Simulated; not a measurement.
# KCaF3: competing structures

All numbers below come from DFT r2SCAN, scalar-relativistic, plane waves, PAW. All cells share a 500 eV cutoff and Γ-centred k meshes spaced at most 0.3 Å⁻¹ (0.19 for metals, 2π included).

Temperature and zero-point effects are left out. Only the structures computed here compete, so a lower one can exist. No run is spin-polarised.

| # | started from | space group | atoms | V (Å³/atom) | ΔE (meV/atom) | gap on mesh (eV) |
| --- | --- | --- | --- | --- | --- | --- |
| 1 | database cell | Pm-3m (No. 221) | 5 | 17.2 | 0 | 7.14 |
| 2 | hexagonal perovskite (2H) type | P6_3/mmc (No. 194) | 10 | 18.6 | 182 | 6.61 |

The lowest structure: Space group Pm-3m (No. 221), cubic, a = 4.416 Å. K has 12 F at 3.12 Å; Ca has 6 F at 2.21 Å; F is coordinated by 2 Ca at 2.21 Å. Its energy against the elements is -3.688 eV/atom. The zero of energy is the lowest elemental structures computed at the same level (F₂ as a molecule); no fitted shifts are applied.

Space group Pm-3m (No. 221). a = 4.416 Å, b = 4.416 Å, c = 4.416 Å, α = 90.00°, β = 90.00°, γ = 90.00°
```csv
atom,site,symmetry,x,y,z
K,1b,m-3m,0.5000,0.5000,0.5000
Ca,1a,m-3m,0.0000,0.0000,0.0000
F,3d,4/mm.m,0.0000,0.5000,0.0000
```

The second: Space group P6_3/mmc (No. 194), hexagonal, a = 5.953 Å, c = 6.052 Å. K is coordinated by 6 F at 2.98 Å (next F at 3.52 Å); around Ca lie 6 F at 2.23 Å; F is coordinated by 2 Ca at 2.23 Å.

Time and hardware: 7 of the runs behind this took 7.2 s to 3.1 min of wall time each (median 41 s), on one thread of Arm Neoverse V1 (where recorded). Some hosts were shared with other jobs. The program was a development build.
